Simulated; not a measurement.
## BaN2O6 — ¹³⁷Ba NMR of the central transition

Cell: a COD entry whose atoms were relaxed with PBE, the cell held.

```
Ba N O
1.0
     8.12600    0.00000    0.00000
     0.00000    8.12600    0.00000
     0.00000    0.00000    8.12600
Ba N O
4 8 24
Direct
  0.00012 0.00012 0.00012
  0.49988 0.99988 0.50012
  0.50012 0.49988 0.99988
  0.99988 0.50012 0.49988
  0.35187 0.35187 0.35187
  0.14813 0.64813 0.85187
  0.85187 0.14813 0.64813
  0.64813 0.85187 0.14813
  0.64755 0.64755 0.64755
  0.85245 0.35245 0.14755
  0.14755 0.85245 0.35245
  0.35245 0.14755 0.85245
  0.28553 0.29122 0.47857
  0.21447 0.70878 0.97857
  0.78553 0.20878 0.52143
  0.71447 0.79122 0.02143
  0.47857 0.28553 0.29122
  0.97857 0.21447 0.70878
  0.52143 0.78553 0.20878
  0.02143 0.71447 0.79122
  0.29122 0.47857 0.28553
  0.70878 0.97857 0.21447
  0.20878 0.52143 0.78553
  0.79122 0.02143 0.71447
  0.71371 0.70843 0.52085
  0.78629 0.29157 0.02085
  0.21371 0.79157 0.47915
  0.28629 0.20843 0.97915
  0.52085 0.71371 0.70843
  0.02085 0.78629 0.29157
  0.47915 0.21371 0.79157
  0.97915 0.28629 0.20843
  0.70843 0.52085 0.71371
  0.29157 0.02085 0.78629
  0.79157 0.47915 0.21371
  0.20843 0.97915 0.28629
```

Atom numbers follow the list; atoms alike are taken as one site, whose name carries the number of the first.

The numbers come from a DFT calculation (PBE, plane waves and PAW, scalar-relativistic, 420 eV cutoff, Γ-centred 3×3×3 k-points, Fermi–Dirac smearing 0.02 eV).

¹³⁷Ba has I = 3/2 and Q = 236.0 mb (Pyykkö 2018); at 23.5 T its Larmor frequency is ν₀ = 111.9 MHz (from the bare nuclear moment; shielding lowers the observed one by a per cent or two). Only the quadrupole interaction is simulated: positions count from each site's isotropic chemical shift, and shift anisotropy, dipolar and J coupling are left out.

Question: Give C_Q, η, the quadrupolar product P_Q = |C_Q|(1 + η²/3)^½, the second-order isotropic shift and the breadth of the pattern (static powder) for each Ba site.

Answer: 

```
site          first shell  C_Q (MHz)     η  P_Q (MHz)  δ_QIS (ppm)  breadth (kHz)
  Ba  12 O at 2.88–2.94 Å      -12.5  0.00       12.5         -311            181
```

δ_QIS = −(ν_Q²/30ν₀²)[I(I+1) − 3/4](1 + η²/3) × 10⁶ ppm with ν_Q = 3|C_Q|/[2I(2I−1)]; it falls as 1/B₀² in ppm, and the breadth as 1/B₀ in kHz.

An axis of threefold or higher order runs through Ba, so V_zz lies along it and η is zero.

Without spin–orbit coupling (the program notes it for Ba) the gradients can shift by some per cent, and by up to a factor of two, as the program warns. The database positions were far from equilibrium, so the relaxed structure may not be the compound's real one.

Cost: the run behind this (36 atoms in its input) needed 92 s on one thread of AMD EPYC 9R45 (Zen 5). Command: `dft run input.yaml --threads 1 --pin off --max-ram 3072MiB --backend cpu --events-out ev --progress --plain --runs-dir out`. The host was shared, so the time is rough. The program was a development build.
